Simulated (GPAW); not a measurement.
# CoO (Fm-3m) in GPAW: a series of runs, part 2 of 2

GPAW 26.7.0. Earlier steps stand in the parts before.

### 5 Single point, LDA, collinear spin, ferromagnetic start

Input file run.py:

```python
from ase.dft.bandgap import bandgap
from ase.io import read, write
from ase.units import GPa
from gpaw import GPAW, PW

atoms = read('POSCAR')
atoms.set_initial_magnetic_moments([3.0, 0.0])

calc = GPAW(mode=PW(650),
            xc='LDA',
            kpts={'size': (9, 9, 9), 'gamma': True},
            occupations={'name': 'fermi-dirac', 'width': 0.05},
            nbands=17,
            maxiter=120,
            txt='gpaw.txt')
atoms.calc = calc
energy = atoms.get_potential_energy()
forces = atoms.get_forces()
stress = atoms.get_stress()
calc.write('gs.gpw')
write('result.traj', atoms)
print(f'Energy: {energy:.6f} eV')
print('Forces (eV/A):')
print(forces.round(4))
print('Stress (GPa):', (stress / GPa).round(3))
print('Moments:', calc.get_magnetic_moments().round(3))
print('Fermi level:', round(calc.get_fermi_level(), 4), 'eV')
print(f'Gap: {bandgap(calc)[0]:.4f} eV, direct: {bandgap(calc, direct=True)[0]:.4f} eV')
```

Input file POSCAR:

```
CoO
1.0
    0.0000000000      2.1315000000      2.1315000000
    2.1315000000      0.0000000000      2.1315000000
    2.1315000000      2.1315000000      0.0000000000
Co O
1 1
Direct
    0.0000000000      0.0000000000      0.0000000000
    0.5000000000      0.5000000000      0.5000000000
```

Potentials or basis: the program's PAW data sets (release 1.2.1) made for this functional, pw.

Command:

```bash
> OMP_NUM_THREADS=1 python run.py
```

gpaw.txt:

```text
__  _  _
 | _ |_)|_||  |
 |__||  | ||/\| - 26.7.0

Input parameters:
  mode=PW(ecut=650.0),
  kpts=MonkhorstPack(size=(9, 9, 9), gamma=True),
  maxiter=120,
  nbands=17,
  occupations=Occupations(name='fermi-dirac', width=0.05),
  xc=XC(name='LDA')

Diagonalizing LCAO Hamiltonian
Converting LCAO to pw mode

              O

       Co

Atoms  # Å, Bohr magnetons
|   | symbol |        x |        y |        z |    initial magnetic moments |
|---|--------|----------|----------|----------|-----------------------------|
| 0 |     Co | 0.000000 | 0.000000 | 0.000000 | ( 0.0000,  0.0000,  3.0000) |
| 1 |      O | 2.131500 | 2.131500 | 2.131500 | ( 0.0000,  0.0000,  0.0000) |

Unit cell  # Å
| periodic |        x |        y |        z |  lengths |    angles |
|----------|----------|----------|----------|----------|-----------|
|      yes | 0.000000 | 2.131500 | 2.131500 | 3.014396 | 60.000000 |
[... 212 lines left out ...]
  ----------------------------
  Free energy:     -16.150516
  Extrapolated:    -16.133843

dipole moment: (-11.424816, -11.424816, -11.424816)  # |e|*Ang

Total magnetic moment: (0.000000, 0.000000, 2.843161)

Local magnetic moments
|        x |        y |        z |
|----------|----------|----------|
| 0.000000 | 0.000000 | 2.428466 |  # Co   0
| 0.000000 | 0.000000 | 0.238884 |  # O    1

Fermi level: 8.408
Eigenvalues  # (at kpt = [0.000, 0.000, 0.000])
| band index |      eig [eV] | occ [0-1] |      eig [eV] | occ [0-1] |
|------------|---------------|-----------|---------------|-----------|
|          0 |       -11.771 |     1.000 |       -11.248 |     1.000 |
|          1 |         5.017 |     1.000 |         5.604 |     1.000 |
|          2 |         5.017 |     1.000 |         5.604 |     1.000 |
|          3 |         5.017 |     1.000 |         5.604 |     1.000 |
|          4 |         5.312 |     1.000 |         7.301 |     1.000 |
|          5 |         5.312 |     1.000 |         7.301 |     1.000 |
[... 9 lines left out ...]
|         15 |        29.323 |     0.000 |        30.203 |     0.000 |
|         16 |        29.323 |     0.000 |        30.203 |     0.000 |

No gap
No difference between direct/indirect transitions

Forces  # eV/Ang
|        x |        y |       z |
|----------|----------|---------|
| -0.00000 | -0.00000 | 0.00000 |  # Co   0
|  0.00000 |  0.00000 | 0.00000 |  # O    1

Stress tensor  # eV/Ang^3
|         x |         y |         z |
|-----------|-----------|-----------|
|  0.130918 |  0.000000 | -0.000000 |
|  0.000000 |  0.130918 | -0.000000 |
| -0.000000 | -0.000000 |  0.130918 |

# Writing to gs.gpw (mode='')
```

Results:

```
Free energy            : -16.1505 eV
Pressure               : -21.0 GPa
Band gap on the k mesh : none (metal or under the smearing width)
Net moment             : 2.84 μB per cell
Site moments           : Co +2.43; O +0.24 μB
```

Levels at points of the mesh, in eV from the Fermi level:
Spin up:
| k point | band 6 | band 7 | band 8 | band 9 | band 10 | band 11 | band 12 | band 13 |
| --- | --- | --- | --- | --- | --- | --- | --- | --- |
| (0.00, 0.00, 0.00) | -3.10 | -3.10 | -3.09 | -3.09 | 0.74 | 16.59 | 17.73 | 17.73 |
Spin down:
```
           k point  band 4  band 5  band 6  band 7  band 8  band 9
(0.00, 0.00, 0.00)   -2.80   -1.11   -1.11   -1.11   -0.42   -0.42
```

Caveat: the cutoff is short for stress and forces, so pressures can be off by a GPa or more; so large a pressure means that the cell lies far from this level's equilibrium, or that cutoff or potentials fall short; a cell with one magnetic atom can't hold antiferromagnetic order, which such compounds often take; semilocal functionals often make such compounds metallic where correlation or magnetic order opens a gap, which also shifts bond lengths. With open d or f shells a metallic result of LDA can be an artefact of self-interaction; +U or a hybrid may open a gap.

### 6 The runs side by side

```tsv
task	level	potentials or basis	cell	cutoff (eV)	maxiter	optimizer	fmax	max steps	target pressure	gap on the mesh (eV)	pressure (GPa)	moment (μB)
relaxation of cell and atoms	PBEsol	PAW data sets generated in the run's folder for this functional, pw	relaxed to 10 GPa	800	150	BFGS	0.02 eV/Å	60	10 GPa	none	10.0	2.68
relaxation of cell and atoms	PBEsol	PAW data sets generated in the run's folder for this functional, pw	relaxed to 20 GPa	800	150	BFGS	0.02 eV/Å	60	20 GPa	none	19.8	2.06
relaxation of cell and atoms	PBEsol	PAW data sets generated in the run's folder for this functional, pw	relaxed to 30 GPa	800	150	BFGS	0.02 eV/Å	60	30 GPa	none	30.0	1.93
single point	LDA	the program's PAW data sets (release 1.2.1) made for this functional, pw	as given	650	120	-	-	-	-	none	-21.0	2.84
```

Alike in all rows: spin collinear, ferromagnetic start; k mesh 9 × 9 × 9; smearing fermi-dirac 0.05 eV.

Caveats: a cell with one magnetic atom can't hold antiferromagnetic order, which such compounds often take; semilocal functionals often make such compounds metallic where correlation or magnetic order opens a gap, which also shifts bond lengths; each step starts from the last one's moments, so a moment once lost doesn't come back (some runs); the real-space grid changes only in steps as the cell moves (some runs); the cutoff is short for stress and forces, so pressures can be off by a GPa or more (some runs); so large a pressure means that the cell lies far from this level's equilibrium, or that cutoff or potentials fall short (some runs).

Absolute energies hang on the potentials; compare differences alone.
